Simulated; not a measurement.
TiTeS: energy above lowest point as volume scale varies

Free energy against uniform scaling of the volume at fixed shape and fractions; periodic cell, basis, potentials, k mesh and filling as listed. The results are calculated, by an electronic-structure code.

The cell before it is scaled or strained (space group P3m1, No. 156):
```
cell vectors (Å)
   3.6035     0.0000     0.0000
  -1.8018     3.1207     0.0000
   0.0000     0.0000     6.5256
atoms (fractions of the cell vectors)
Ti  0.33333  0.66667  0.03327
Te  0.00000  0.00000  0.74701
S   0.66667  0.33333  0.21972
```

Settings of every row: functional r2SCAN; dispersion none; potentials PAW; wave cutoff 600 eV; density cutoff 2400 eV; k mesh 6x6x4; k shift 0x0x0; occupations fermi dirac; smearing width 0.05 eV; spin none.

Limits: a layered crystal: even scaling strains the bonds within the layers, so this curve is stiffer than the crystal under pressure; coarse k mesh, up to 40 meV an atom off; no spin-orbit coupling, which can matter with elements this heavy; the cell comes from a prototype or a list of computed structures and needn't be the stable phase.

```
row  volume scale  V (Å³/atom)  energy above lowest point (meV/atom)
  1           0.9       22.015                                  69.8
  2         0.925       22.627                                     ?
  3          0.95       23.238                                  15.9
  4         0.975        23.85                                   3.8
  5             1       24.461                                     0
  6         1.025       25.073                                   3.6
  7          1.05       25.684                                  13.6
  8         1.075       26.296                                  29.3
  9           1.1       26.907                                  49.9
```

Question: what energy above lowest point should row 2 give?

Worked fit of energy above lowest point. Take u = (V_r/V)^(2/3) − 1 with V_r = 24.767 Å³ an atom, which is twice the finite (Eulerian) strain; such expansions in the strain, on which the Birch-Murnaghan equation of state is built, carry the rest volume and the bulk modulus. The shown rows have u = 0.08169, 0.0434, 0.02547, 0.00832, -0.00815, -0.02395, -0.03915, -0.05375. Least squares give energy above lowest point = 0.96 − 218.6 × u + 12924 × u² + 831 × u³ meV/atom; a parabola predicts inner rows, each left out in turn, worse (root mean square 0.065 against 0.029 meV/atom). All shown rows lie on it to the printed digit. Its lowest point lies at u = 0.0085, or V = 24.46 Å³ an atom, and the curvature there gives the bulk modulus at fixed shape and fractions, B = (4/9)(1 + u)² E″(u)/V = 76.7 GPa. Letting shape and atoms relax would as a rule lower it, by much in layered, chain or molecular crystals. The withheld row has u = 0.0621, so the fit gives 0.96 − 218.6 × (0.0621) + 12924 × (0.0621)² + 831 × (0.0621)³ = 37.4 meV/atom.

The calculation gave 37.5 meV/atom. The fit lies 0.1 meV/atom (0.14 % of the column's range) below it, one unit of the last digit.

Run times: 9 timed runs behind this (inputs of 3 atoms) needed 5.1 to 6.2 s of wall time each (median 5.5 s), on one thread of Intel Xeon 6975P-C (Granite Rapids). The hosts were shared, and the program was a development build.
